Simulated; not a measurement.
Single points with PBE, PAW, spin-restricted, at the geometries given.

Task: Rank them by the largest positive Bader charge, smallest first.
A.
SrSi (420 eV, 8×8×9 mesh on the cell that ran, as a rule the primitive one, fermi-dirac 0.0205 eV)
Space group Cmcm (No. 63). a = 4.812 Å, b = 11.456 Å, c = 3.906 Å, α = 90.00°, β = 90.00°, γ = 90.00°
| atom | site | symmetry | x | y | z |
| --- | --- | --- | --- | --- | --- |
| Si | 4c | m2m | 0.0000 | 0.5580 | 0.7500 |
| Sr | 4c | m2m | 0.0000 | 0.8580 | 0.7500 |
B.
Li2GePbS4 (420 eV, 6×6×6 mesh on the cell that ran, as a rule the primitive one, fermi-dirac 0.1 eV)
Space group I-42m (No. 121). a = 6.569 Å, b = 6.569 Å, c = 7.816 Å, α = 90.00°, β = 90.00°, γ = 90.00°
```
atom  site  symmetry       x       y       z
  Pb    2a      -42m  0.0000  0.0000  0.0000
  Ge    2b      -42m  0.0000  0.0000  0.5000
   S    8i       ..m  0.3030  0.3030  0.1624
  Li    4d      -4..  0.0000  0.5000  0.2500
```
C.
Pa (420 eV, 11×11×3 mesh on the cell that ran, as a rule the primitive one, fermi-dirac 0.1 eV)
Space group P6_3/mmc (No. 194). a = 3.373 Å, b = 3.373 Å, c = 10.922 Å, α = 90.00°, β = 90.00°, γ = 120.00°
```json
{"atom": "Pa", "site": "2a", "symmetry": "-3m.", "x": "0.0000", "y": "0.0000", "z": "0.5000"}
{"atom": "Pa", "site": "2c", "symmetry": "-6m2", "x": "0.3333", "y": "0.6667", "z": "0.2500"}
```

Result: C (+0.03 e), A (+1.18 e), B (+1.34 e).

Origins: SrSi, a known structure type with other elements, at an estimated volume; Pa, a known structure type with other elements, at an estimated volume; Li2GePbS4, a database entry at a rescaled volume. Caveats for one or more cells: many states at the Fermi level without spin polarisation, so a magnetic state may lie lower; no spin-orbit coupling, which can shift this gap by tenths of an eV.

Time and hardware: 3 timed runs behind this (inputs of 4 to 8 atoms) took 23 to 63 s of wall time each, on one thread (processor not recorded). The program was a development build.
